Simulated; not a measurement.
## Calculated with an electronic-structure code: LaB$_{2}$Ir$_{3}$, settings compared

input.yaml:

```yaml
crystal:
  lattice:
    - [5.630029, 0.0, 0.0]
    - [-2.815015, 4.875749, 0.0]
    - [0.0, 0.0, 3.164923]
  atoms:
    - { symbol: La, position: [0.0, 0.0, 0.0] }
    - { symbol: Ir, position: [0.5, 0.0, 0.5] }
    - { symbol: Ir, position: [0.5, 0.5, 0.5] }
    - { symbol: Ir, position: [0.0, 0.5, 0.5] }
    - { symbol: B, position: [0.3333, 0.6667, 0.0] }
    - { symbol: B, position: [0.6666, 0.3333, 0.0] }
  symmetry: { tolerance: 0.0003 }
kpoints:
  mp_grid: { grid: [4, 4, 6], shift: [0, 0, 0] }
magnetization:
  spin_polarized: false
scf:
  occupations: { method: gaussian, width: 0.1597 }
hamiltonian:
  pseudopotentials: { kind: paw }
  xc: r2scan
basis:
  ecutwfc: 500
output:
  forces: true
  stress: true
  eigenvalues: true
```

Run with:

```bash
dft run input.yaml --threads 1 --pin off --max-ram 2560MiB --backend cpu --events-out ev --progress --plain --runs-dir out
```

Origin of the cell: a database entry, scaled a little.

Output of this run (shortened):

```
Warning: the atoms were moved onto the symmetric positions of the space group found under crystal.symmetry.tolerance 3.0e-4 (fractional; no operation is sought that the atoms, as they stand i […]
Pseudopotentials: kind: paw
Pseudopotential: La, paw, valence charge 11, recommended cutoff 500 eV (meta_gga), La.paw
Pseudopotential: Ir, paw, valence charge 17, recommended cutoff 500 eV (meta_gga), Ir.paw
Pseudopotential: B, paw, valence charge 3, recommended cutoff 500 eV (meta_gga), B.paw
Functional definition: r2SCAN
  exchange = r2scan_x(k0 = k0, k1 = k1, a1 = a1)
  correlation = r2scan_c
Crystal: 6 atoms, lattice volume = 86.879 Å³
Basis set: ecut = 500 eV, 2237 PW (Γ), exchange–correlation on 180×180×96 points (64 copies of the dense FFT grid, shifted against one another)
Bands: 41, of which v1, the nominal top of the filled ones, is band 34 counted from 1 (33 counted from 0)
[… 12 lines left out …]
Initial density: superposition of atomic densities (neutral atoms: chi_scale 0, normalization atom), corrected by the library's trained network
Functional: x = r2scan, c = r2scan; τ floored in thin density (d = 2e-4 eV/Å³)
SCF iter   1: F=—  HF=-42427.989933 eV  Δρ=1.68e-2  dr2=4.52e-1  dr2_τ=3.03e-1
SCF iter   2: F=—  HF=-42428.089816 eV  Δρ=6.09e-3  dr2=5.74e-2  dr2_τ=1.34e-2  defer=28
SCF iter   3: F=—  HF=-42428.088729 eV  Δρ=2.77e-3  dr2=1.22e-2  dr2_τ=3.01e-4  defer=28
SCF iter   4: F=—  HF=-42428.087895 eV  Δρ=6.37e-4  dr2=5.58e-4  dr2_τ=1.63e-5  defer=28
SCF iter   5: F=—  HF=-42428.087883 eV  Δρ=1.43e-4  dr2=2.16e-5  dr2_τ=1.71e-6  defer=28
SCF iter   6: F=—  HF=-42428.087888 eV  Δρ=3.31e-5  dr2=1.23e-6  dr2_τ=6.39e-8  defer=26
SCF iter   7: F=-42428.087888 eV  HF=-42428.087888 eV  Δρ=8.07e-6  dr2=8.98e-8  dr2_τ=5.56e-9
SCF 1 converged in 7 iterations: F = -42428.087888 eV  dr2 = 8.98e-8
SCF converged after 7 iterations
Free energy (F): -42428.087888 eV
Harris-Foulkes:  -42428.087888 eV  (|F-HF|=2.04e-8)
Internal energy: -42428.055237 eV  (E = F + TS)
E sigma→0 (E₀):  -42428.071563 eV
Entropy (-TS):   -0.032652 eV (-5.442 meV/atom)
Fermi energy:    18.673030 eV
--- Per-component energies (eV) ---
  E_band       = -520.714544
  E_kinetic    = 2153.538764
  E_local      = -5005.912264  (includes V_loc(G=0)·N_el)
  E_nonlocal   = 338.733337
  E_hartree    = 1975.130796
  E_xc         = -960.786838
  E_vxc        = -1243.429734  (∫ρ·V_xc dr)
  E_paw        = -33347.486754  (= ΣΔE_a)
  E_vpaw       = -788.573886  (= ΣTr[D̂ρ^β])
  E_aug_tail   = -0.000048  (compensation charges beyond the density's cutoff)
  E_vtau       = 74.676835  (kinetic-family band-sum trace: ∫τ·v_τ [+ j·A + Jᵃ·Aᵃ] dr)
  E_ewald      = -7580.353178
  E_core_change = -0.919052  (= ΣΔE_core)
  E_smearing   = -0.032652  (= −TS)
  Σ components = -42428.087888   (vs F -42428.087888, Δ=0.00e0)
--- Forces (eV/Å), atoms counted from 1 ---
  atom   1  La     0.000000    -0.000000     0.000000
  atom   2  Ir     0.000000     0.000000     0.000000
  atom   3  Ir    -0.000000     0.000000     0.000000
  atom   4  Ir    -0.000000     0.000000     0.000000
  atom   5  B      0.000000     0.000000    -0.000000
  atom   6  B     -0.000000    -0.000000     0.000000
  max |Σ_I F_I| component: 4.63e-17 eV/Å
--- Stress (GPa, compression-positive) ---
       -9.602014       0.000000       0.000000
        0.000000      -9.602014      -0.000000
        0.000000      -0.000000      -9.015460
  P = ⅓ Tr σ = -9.4065 GPa (-94.065 kbar)
```

The same input was run again with these changes:

1. `basis.ecutrho_ratio` default → 8; `hamiltonian.xc` r2scan → rpbe; `scf.initial_density.chi_scale` default → 0.0
2. `scf.algorithm` default → density_mixing
3. `scf.occupations.method` gaussian → cold; `scf.occupations.width` 0.1597 → 0.01
4. `accuracy` default → [1, 2]; `scf.max_iter` default → 60

```csv
run,end,SCF iterations,P (GPa),max force component (eV/Å),moment (μB),ΔE(σ→0) (meV/atom)
base,converged,7,-9.41,0.000,–,0
1,converged,7,-3.28,0.000,–,–
2,converged,7,-9.41,0.000,–,0.00
3,converged,8,-9.52,0.000,–,0.90
4,input refused,0,–,–,–,–
```

Energies are compared only where functional, datasets, charge and starting cell are the same.

Caveats of the base run: no moments, though an odd count or open d shells may carry them; no spin-orbit coupling, though heavy elements are present; the k mesh is coarse if the cell is a metal; wide smearing.

Run 1: forces of this functional can be a tenth off on datasets made under PBE.

Time of the base run: 6.4 s on 1 thread of Intel(R) Xeon(R) Platinum 8488C (Sapphire Rapids), with other jobs on the host, peak memory 0.67 GiB, from the program's own first density.
